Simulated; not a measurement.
**TlCrS₂ (R3m): majority and minority states**

The source of the geometry is a structure as deposited in COD; atoms and cell stay fixed.

Functional, mesh and filling: PBE, 11×11×11 k mesh, Fermi–Dirac smearing of 0.05 eV. LAPW is all-electron LAPW. Site moments are integrated in spheres about the atoms.

The input and its command:

```yaml
crystal:
  lattice:
    - [1.769, 1.0213326262, 7.3066666667]
    - [-1.769, 1.0213326262, 7.3066666667]
    - [0.0, -2.0426652524, 7.3066666667]
  atoms:
    - { symbol: Cr, position: [0.0, 0.0, 0.0], spin: 2.6 }
    - { symbol: Tl, position: [0.1667, 0.1667, 0.1667] }
    - { symbol: S, position: [0.39, 0.39, 0.39] }
    - { symbol: S, position: [0.61, 0.61, 0.61] }
magnetization:
  spin_polarized: true
kpoints:
  mp_grid: { grid: [11, 11, 11] }
scf:
  occupations: { method: fermi_dirac, width: 0.05 }
  lower_state_search: "off"
hamiltonian:
  xc: pbe
  pseudopotentials: { kind: all_electron, lapw: { basis_error: 0.001 } }
output:
  forces: true
  stress: true
  eigenvalues: false
  populations: true
  dos: { projected: true, de: 0.1, e_range: [-8, 5] }
```

Command: `dft run input.yaml --threads 2 --pin off --max-ram 6144MiB --backend cpu --events-out ev --progress --plain --runs-dir out`

Task: Give the density of states by spin, smoothed by a Gaussian of 0.15 eV.

Result: 
```tsv
E − E_F (eV)	majority (states/eV/cell)	minority (states/eV/cell)
-7.00	0.40	0.37
-6.75	0.51	0.42
-6.50	0.71	0.55
-6.25	0.67	0.70
-6.00	0.46	0.57
-5.75	0.42	0.31
-5.50	0.84	0.29
-5.25	1.37	0.71
-5.00	1.43	1.25
-4.75	1.33	1.46
-4.50	1.11	1.46
-4.25	1.18	1.07
-4.00	1.89	0.91
-3.75	2.43	0.99
-3.50	1.96	1.69
-3.25	1.34	2.68
-3.00	1.63	1.96
-2.75	2.11	1.54
-2.50	1.61	1.77
-2.25	1.10	1.89
-2.00	0.80	1.43
-1.75	0.81	0.91
-1.50	1.95	0.73
-1.25	2.70	0.55
-1.00	2.70	0.35
-0.75	2.85	0.17
-0.50	1.47	0.10
-0.25	0.71	0.06
0.00	0.47	0.13
0.25	0.70	0.60
0.50	0.70	0.78
0.75	0.57	0.66
1.00	0.81	1.31
1.25	1.15	2.12
1.50	1.66	1.66
1.75	1.93	2.40
2.00	1.55	3.52
2.25	0.95	2.13
2.50	0.42	1.91
2.75	0.31	2.28
3.00	0.31	1.93
3.25	0.39	1.33
3.50	0.65	0.61
3.75	0.76	0.65
4.00	0.78	0.89
4.25	0.96	0.85
4.50	1.23	0.91
```
Site moments (μB): Cr1 2.88, Tl2 0.01, S3 -0.04, S4 -0.03. Cell moment 2.98 μB.

Löwdin populations of d and f shells (filled inner shells left out):

```json
{"shell": "Cr1 3d", "up": "3.89", "down": "0.93"}
```

Further occupied bands lie below the window, the nearest with its top at -11.4 eV.

The runs typed with the search for lower states off end where their start leads. Spin–orbit coupling is left out although heavy atoms are present. The magnetic state is the one that this cell and start allow. It needn't be the compound's measured order, which may need a larger cell or be absent.

Cost: the run behind this (4 atoms in its input) needed 4 min on 2 threads of Intel Xeon Platinum 8488C (Sapphire Rapids), with a peak memory of 1.7 GiB. The host was shared with other jobs. The program was a development build.
